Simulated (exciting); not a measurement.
# NbRu (Pm-3m) in exciting: notebook, part 2 of 3

exciting sodium. The steps go on from the part before.

## 3. Effective masses, PBEsol+D2

Contents of run_exciting.py:

```python
import subprocess
import xml.etree.ElementTree as ET
from ase.io import read
from ase.units import Bohr

atoms = read("NbRu.cif")
import spglib
from ase import Atoms
cell, positions, numbers = spglib.find_primitive((atoms.cell[:], atoms.get_scaled_positions(), atoms.numbers), symprec=1e-5)
atoms = Atoms(numbers, cell=cell, scaled_positions=positions, pbc=True)
rmt = {'Ru': 2.3, 'Nb': 2.3}  # bohr
tasks = """
<groundstate do="fromscratch" ngridk="8 8 8" rgkmax="8" gmaxvr="14" lmaxapw="10" lmaxmat="10" lmaxvr="8" xctype="GGA_PBE_SOL" stype="Gaussian" swidth="0.00099958" nempty="18" ValenceRelativity="iora*" epsengy="1e-05" epspot="1e-05" maxscl="60" outputlevel="high"/>
<properties>
  <masstensor vklem="0 0 0" ndspem="1" deltaem="0.025"/>
  <DFTD2/>
</properties>
"""

root = ET.Element("input")
ET.SubElement(root, "title").text = "NbRu"
structure = ET.SubElement(root, "structure", speciespath="./", tshift="false")
crystal = ET.SubElement(structure, "crystal", scale="1.0")
for vector in atoms.cell / Bohr:
    ET.SubElement(crystal, "basevect").text = " ".join(f"{x:.12f}" for x in vector)
symbols = atoms.get_chemical_symbols()
for element in dict.fromkeys(symbols):
    species = ET.SubElement(structure, "species", speciesfile=element + ".xml", rmt=str(rmt[element]))
    for symbol, position in zip(symbols, atoms.get_scaled_positions(wrap=False)):
        if symbol == element:
            ET.SubElement(species, "atom", coord=" ".join(f"{x:.12f}" for x in position))
root.extend(ET.fromstring("<tasks>" + tasks + "</tasks>"))
ET.indent(root)
ET.ElementTree(root).write("input.xml")
subprocess.run(["exciting_smp"], check=True)
```

Contents of NbRu.cif:

```cif
data_NbRu
_cell_length_a 3.18400000
_cell_length_b 3.18400000
_cell_length_c 3.18400000
_cell_angle_alpha 90.00000000
_cell_angle_beta 90.00000000
_cell_angle_gamma 90.00000000
_space_group_name_H-M_alt 'Pm-3m'
_space_group_name_Hall '-P 4 2 3'
_space_group_IT_number 221
loop_
_space_group_symop_operation_xyz
'x,y,z'
'-x,-y,-z'
'-y,x,z'
'y,-x,-z'
'-x,-y,z'
'x,y,-z'
'y,-x,z'
'-y,x,-z'
'x,-y,-z'
'-x,y,z'
'-y,-x,-z'
'y,x,z'
'-x,y,-z'
'x,-y,z'
'y,x,-z'
'-y,-x,z'
'z,x,y'
'-z,-x,-y'
'z,-y,x'
'-z,y,-x'
'z,-x,-y'
'-z,x,y'
'z,y,-x'
'-z,-y,x'
'-z,x,-y'
'z,-x,y'
'-z,-y,-x'
'z,y,x'
'-z,-x,y'
'z,x,-y'
'-z,y,x'
'z,-y,-x'
'y,z,x'
'-y,-z,-x'
'x,z,-y'
'-x,-z,y'
'-y,z,-x'
'y,-z,x'
'-x,z,y'
'x,-z,-y'
'-y,-z,x'
'y,z,-x'
'-x,-z,-y'
'x,z,y'
'y,-z,-x'
'-y,z,x'
'x,-z,y'
'-x,z,-y'
loop_
_atom_site_label
_atom_site_type_symbol
_atom_site_symmetry_multiplicity
_atom_site_Wyckoff_symbol
_atom_site_fract_x
_atom_site_fract_y
_atom_site_fract_z
_atom_site_occupancy
Ru1 Ru 1 b 0.5000000000 0.5000000000 0.5000000000 1
Nb1 Nb 1 a 0.0000000000 0.0000000000 0.0000000000 1
```

Potentials or basis: all-electron LAPW+lo, shipped species files, valence relativity iora*.

Started as:

```
OMP_NUM_THREADS=1 python run_exciting.py
```

What it wrote:

```text
================================================================================
EXCITING SODIUM started
[... 10 lines left out ...]

 Lattice vectors (cartesian) :
      6.0168879847      0.0000000000      0.0000000000
      0.0000000000      6.0168879847      0.0000000000
      0.0000000000      0.0000000000      6.0168879847

 Reciprocal lattice vectors (cartesian) :
      1.0442583148      0.0000000000      0.0000000000
      0.0000000000      1.0442583148      0.0000000000
      0.0000000000      0.0000000000      1.0442583148

 Unit cell volume                           :     217.8290408328
 Brillouin zone volume                      :       1.1387380328

 Species :    1 (Ru)
     parameters loaded from                 :    Ru.xml
     name                                   :    ruthenium
     nuclear charge                         :     -44.00000000
     electronic charge                      :      44.00000000
     atomic mass                            :  184239.33920000
     muffin-tin radius                      :       2.30000000
     # of radial points in muffin-tin       :     400

     atomic positions (lattice) :
       1 :   0.50000000  0.50000000  0.50000000

 Species :    2 (Nb)
     parameters loaded from                 :    Nb.xml
     name                                   :    niobium
     nuclear charge                         :     -41.00000000
     electronic charge                      :      41.00000000
     atomic mass                            :  169357.97030000
     muffin-tin radius                      :       2.30000000
     # of radial points in muffin-tin       :     400

     atomic positions (lattice) :
       1 :   0.00000000  0.00000000  0.00000000

 Total number of atoms per unit cell        :       2

 Spin treatment                             :    spin-unpolarised

 Number of Bravais lattice symmetries       :      48
 Number of crystal symmetries               :      48

 k-point grid                               :       8    8    8
 Total number of k-points                   :      35
 k-point set is reduced with crystal symmetries

 R^MT_min * |G+k|_max (rgkmax)              :       8.00000000
 Species with R^MT_min                      :       1 (Ru)
 Maximum |G+k| for APW functions            :       3.47826087
 Maximum |G| for potential and density      :      14.00000000
 Polynomial order for pseudochg. density    :       9

 G-vector grid sizes                        :      27    27    27
 Total number of G-vectors                  :   10059

 Maximum angular momentum used for
     APW functions                          :      10
     computing H and O matrix elements      :      10
     potential and density                  :       8
     inner part of muffin-tin               :       2

 Total nuclear charge                       :     -85.00000000
 Total electronic charge                    :      85.00000000
 Total core charge                          :      56.00000000
 Total valence charge                       :      29.00000000

 Effective Wigner radius, r_s               :       0.84892518

 Number of empty states                     :      18
 Total number of valence states             :      33

 Maximum Hamiltonian size                   :     197
 Maximum number of plane-waves              :     171
 Total number of local-orbitals             :      26

 Exchange-correlation type                  :      22
     PBEsol, Phys. Rev. Lett. 100, 136406 (2008)
     Generalised gradient approximation (GGA)

 Smearing scheme                            :    Gaussian
 Smearing width                             :       0.00099958

 Using multisecant Broyden potential mixing
[... 6 lines left out ...]
* Groundstate module started                                                   *
********************************************************************************
 Output level for this task is set to high

++++++++++++++++++++++++++++++++++++++++++++++++++++++++++++++++++++++++++++++++
[... 5 lines left out ...]
+ SCF iteration number :    1                                                  +
++++++++++++++++++++++++++++++++++++++++++++++++++++++++++++++++++++++++++++++++
 Total energy                               :     -8330.15087721
 _______________________________________________________________
 Fermi energy                               :         0.51442842
 Kinetic energy                             :      8674.98373724
 Coulomb energy                             :    -16757.08506247
 Exchange energy                            :      -242.99862248
 Correlation energy                         :        -5.05092950
 Sum of eigenvalues                         :     -4950.68795586
 Effective potential energy                 :    -13625.67169310
 Coulomb potential energy                   :    -13299.79178738
 xc potential energy                        :      -325.87990572
 Hartree energy                             :      2571.75358917
 Electron-nuclear energy                    :    -18443.29896572
 Nuclear-nuclear energy                     :      -885.53968592
 Madelung energy                            :    -10107.18916878
 Core-electron kinetic energy               :         0.00000000

 DOS at Fermi energy (states/Ha/cell)       :       194.02275524

 Electron charges :
     core                                   :        56.00000000
     core leakage                           :         0.00001012
     valence                                :        29.00000000
     interstitial                           :         5.00596926
     charge in muffin-tin spheres :
                  atom     1    Ru          :        42.00481475
                  atom     2    Nb          :        37.98921599
     total charge in muffin-tins            :        79.99403074
     total charge                           :        85.00000000
[... 488 lines left out ...]
 Kinetic energy                             :      8663.57693181
 Coulomb energy                             :    -16763.08061451
 Exchange energy                            :      -243.40863958
 Correlation energy                         :        -5.05166540
 Sum of eigenvalues                         :     -4958.87139149
 Effective potential energy                 :    -13622.44832330
 Coulomb potential energy                   :    -13296.02285701
 xc potential energy                        :      -326.42546629
 Hartree energy                             :      2581.51807159
 Electron-nuclear energy                    :    -18459.05900018
 Nuclear-nuclear energy                     :      -885.53968592
 Madelung energy                            :    -10115.06918601
 Core-electron kinetic energy               :         0.00000000

 DOS at Fermi energy (states/Ha/cell)       :       210.09678051

 Electron charges :
     core                                   :        56.00000000
     core leakage                           :         0.00000950
     valence                                :        29.00000000
     interstitial                           :         4.65090339
     charge in muffin-tin spheres :
                  atom     1    Ru          :        42.03109444
                  atom     2    Nb          :        38.31800217
     total charge in muffin-tins            :        80.34909661
     total charge                           :        85.00000000

 RMS change in effective potential (target) :  0.121256E-08  ( 0.100000E-04)
 Absolute change in total energy   (target) :  0.287736E-05  ( 0.100000E-04)
 Charge distance                   (target) :  0.365646E-08  ( 0.100000E-04)

++++++++++++++++++++++++++++++++++++++++++++++++++++++++++++++++++++++++++++++++
| Convergency criteria checked for the last 2 iterations                       +
| Convergence targets achieved. Performing final SCF iteration                 +
++++++++++++++++++++++++++++++++++++++++++++++++++++++++++++++++++++++++++++++++
 Total energy                               :     -8347.96398766
 _______________________________________________________________
 Fermi energy                               :         0.46920340
 Kinetic energy                             :      8663.57693188
 Coulomb energy                             :    -16763.08061456
 Exchange energy                            :      -243.40863958
 Correlation energy                         :        -5.05166540
 Sum of eigenvalues                         :     -4958.87139151
 Effective potential energy                 :    -13622.44832339
 Coulomb potential energy                   :    -13296.02285710
 xc potential energy                        :      -326.42546629
 Hartree energy                             :      2581.51807155
 Electron-nuclear energy                    :    -18459.05900019
 Nuclear-nuclear energy                     :      -885.53968592
 Madelung energy                            :    -10115.06918601
 Core-electron kinetic energy               :         0.00000000

 DOS at Fermi energy (states/Ha/cell)       :       210.09676524

 Electron charges :
     core                                   :        56.00000000
     core leakage                           :         0.00000950
     valence                                :        29.00000000
     interstitial                           :         4.65090339
     charge in muffin-tin spheres :
                  atom     1    Ru          :        42.03109443
                  atom     2    Nb          :        38.31800218
     total charge in muffin-tins            :        80.34909661
     total charge                           :        85.00000000

++++++++++++++++++++++++++++++++++++++++++++++++++++++++++++++++++++++++++++++++
[... 9 lines left out ...]
| EXCITING SODIUM stopped                                                      =
================================================================================
```

Results:

| Quantity | Value |
| --- | --- |
| Band gap on the k mesh | none (metal or under the smearing width) |
| All electrons inside the program's atomic spheres | Ru 42.03; Nb 38.32 (radii Ru 2.3, Nb 2.3 bohr) |
| Dispersion energy per atom | -0.644 eV |

Levels at points of the mesh, in eV from the Fermi level:
| k point | band 12 | band 13 | band 14 | band 15 | band 16 | band 17 |
| --- | --- | --- | --- | --- | --- | --- |
| (0.00, 0.00, 0.00) | -2.27 | -2.27 | -2.27 | 0.82 | 0.82 | 3.38 |
| (0.50, 0.00, 0.00) | -2.31 | -2.18 | -2.18 | -1.28 | -0.24 | -0.24 |
| (0.50, 0.50, 0.00) | -3.90 | -0.27 | 0.08 | 1.02 | 1.02 | 1.33 |
| (0.50, 0.50, 0.50) | -2.86 | -2.86 | -2.86 | -0.19 | -0.19 | 3.34 |

Effective masses (electron masses; levels in eV from the Fermi level):
```tsv
band	level	masses, principal
10	-5.65	1.402, 1.402, 1.402
11	-5.65	0.686, 0.686, 0.686
12	-2.27	-15.001, -15.001, -15.001
13	-2.27	-15.001, -15.001, -15.001
14	-2.27	2.016, 2.016, 2.016
15	0.82	-0.618, -0.618, -0.618
16	0.82	1.675, 1.675, 1.675
17	3.38	-0.265, -0.265, -0.265
18	3.38	-0.265, -0.265, -0.265
19	3.38	-1.222, -1.222, -1.222
```

Caveat: the dispersion energy is computed afterwards and isn't part of the total energy; the masses are finite differences along the axes, which mix bands that are degenerate at the k point.

(Part 2 of 3 ends here.)
